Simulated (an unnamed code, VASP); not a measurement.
## One calculation of BP, two programs

The input INCAR:

```
SYSTEM = BP
  PREC = Accurate
  ENCUT = 520
  EDIFF = 1E-6
  ISMEAR = -1
  SIGMA = 0.05
  LREAL = .False.
  LASPH = .True.
  NELM = 80
  ALGO = Normal
  ISIF = 2
  LWAVE = .False.
  LCHARG = .False.
  GGA = PE
  NBANDS = 16
```

Contents of KPOINTS:

```
Automatic mesh
0
Gamma
  7 7 4
  0 0 0
```

POSCAR

```
BP
1.0
    3.0607830107      0.0000000000      0.0000000000
   -1.5303915054      2.6507158428      0.0000000000
    0.0000000000      0.0000000000      5.2900735300
P B
2 2
Direct
    0.3333333333      0.6666666667      0.3745926600
    0.6666666667      0.3333333333      0.8745926600
    0.3333333333      0.6666666667      0.0004073400
    0.6666666667      0.3333333333      0.5004073400
```

The input input.yaml:

```yaml
crystal:
  lattice:
    - [3.0607830107, 0.0, 0.0]
    - [-1.5303915054, 2.6507158428, 0.0]
    - [0.0, 0.0, 5.29007353]
  atoms:
    - { symbol: P, position: [0.3333333333, 0.6666666667, 0.37459266] }
    - { symbol: P, position: [0.6666666667, 0.3333333333, 0.87459266] }
    - { symbol: B, position: [0.3333333333, 0.6666666667, 0.00040734] }
    - { symbol: B, position: [0.6666666667, 0.3333333333, 0.50040734] }
hamiltonian:
  xc: pbe
  pseudopotentials: { kind: paw }
kpoints:
  mp_grid: { grid: [7, 7, 4] }
scf:
  occupations: { method: fermi_dirac, width: 0.05 }
output:
  forces: true
  stress: true
  eigenvalues: true
```

Change from the starting cell: strain = -0.04.

Alike in both runs: task single point; functional PBE; k mesh 7 × 7 × 4; occupations fermi-dirac, width 0.05 eV; no spin polarisation.

```csv
,VASP,unnamed code
version,VASP 6.6.1,unnamed code
potentials or method,"VASP PAW PBE potentials, release 64 (P, B)",unnamed-code PAW
plane-wave cutoff (eV),520,420
valence electrons in the cell,16,16
```

VASP gave:

- gap on the k mesh at the Fermi level (eV): 0.94
- least direct gap on the mesh (eV): 2.44
- pressure (GPa): 17.9
- largest component of the traceless stress (GPa): 15.08
- rms of the force components (eV/Å): 0.271

What did the unnamed code give for the same quantities?

gap on the k mesh at the Fermi level (eV): 0.95; least direct gap on the mesh (eV): 2.45; pressure (GPa): 18.2; largest component of the traceless stress (GPa): 15.06; rms of the force components (eV/Å): 0.274.

Atom by atom the forces differ by 0.003 eV/Å (rms over components).

Caveats: an odd mesh through Γ misses points on the zone boundary, where band edges often lie (VASP); odd divisions of the mesh miss points on the zone boundary, where band edges often lie, so the gap on the mesh can be too wide (unnamed code).

Cost of the runs:

|  | VASP | unnamed code |
| --- | --- | --- |
| wall time | not given | 0.81 s |
| run on | 1 core | 2 threads |
| processor | Intel Xeon Platinum 8375C (Ice Lake) | Arm Neoverse V2 |
| launch command | `mpirun -np 1 vasp_std > vasp.out` | `dft run input.yaml --threads 2 --pin off --max-ram 5632MiB --backend cpu --events-out ev --progress --plain --runs-dir out` |

Each time is that of a single run on a shared host, so it is rough. A run may also have computed things that aren't shown. The unnamed code was a development build. These times show the scale of the cost.
